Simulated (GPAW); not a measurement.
Runs of GPAW 26.7.0 on CdS (Greenockite). Symmetry: P6_3mc, No. 186, hexagonal system. The conventional cell has a = 4.150 Å, b = 4.150 Å, c = 6.737 Å, α = 90.00°, β = 90.00°, γ = 120.00°. Cd (site symmetry 3m) has 4 S at 2.53 to 2.54 Å as nearest neighbours. S (site symmetry 3m) is surrounded by 4 Cd at 2.53 to 2.54 Å. 

| task | level | potentials or basis | cell | k mesh | cutoff (eV) | maxiter | ranks | optimizer | fmax | max steps | other keys | gap on the mesh (eV) | pressure (GPa) | V0 of scaled cells (Å³/atom) | B0 (GPa) | largest force (eV/Å) |
| --- | --- | --- | --- | --- | --- | --- | --- | --- | --- | --- | --- | --- | --- | --- | --- | --- |
| single point | TB-mBJ | GPAW PAW data sets for LDA (gpaw-data 1.2.1), pw | as given | 6 × 6 × 4 | 600 | 150 | - | - | - | - | - | (c) | - | - | - | - |
| equation of state | PBEsol | PAW data sets generated in the run's folder for this functional, pw | as given | 7 × 7 × 4 | 600 | 150 | 4 | - | - | - | - | - | - | 24.64 | 62 | - |
| single point | PBE | GPAW PAW data sets (gpaw-data 1.2.1), pw | as given | 5 × 5 × 3 | 500 | 80 | - | - | - | - | several, not listed | 1.18 | 1.6 | - | - | 0.06 |
| relaxation of cell and atoms | RPBE | the program's PAW data sets (release 1.2.1) made for this functional, pw | relaxed to 1 GPa | 5 × 5 × 3 | 600 | 150 | - | FIRE | 0.01 eV/Å | 60 | - | 1.24 | 1.0 | - | - | 0.01 |
| equation of state | LDA | PAW data sets generated in the run's folder for this functional, pw | as given | 5 × 5 × 3 | 600 | 150 | - | - | - | - | - | - | - | (b) | (a) | - |

Alike in all rows: no spin polarisation; smearing fermi-dirac 0.05 eV.

Problem. Estimate the missing entries.

Solution. (a) 68; (b) 23.79; (c) 2.68.

Caveats: the cell was scaled at fixed shape and fractional positions, which overstates the stiffness of a crystal with free parameters, most of all of layers and chains (some runs); a model potential gives levels but no total energy (some runs); the PAW data sets were made with another functional, which shifts forces and pressure a little (some runs); the cutoff is short for stress and forces, so pressures can be off by a GPa or more (some runs); the real-space grid changes only in steps as the cell moves (some runs).

A k mesh can miss the band edges, and the runs leave out spin-orbit coupling on Cd.

Wall-clock times with 4 atoms in the input: PBE single point, 13 s on one thread; PBEsol equation of state, 84 s on 4 MPI ranks; LDA equation of state, 98 s on one thread; TB-mBJ single point, 2.8 min on one thread; RPBE cell relaxation, 4.3 min on one thread. They ran on various Arm Neoverse and Intel Xeon processors. The times give a sense of scale, and aren't a controlled comparison. The hosts were shared with other jobs.
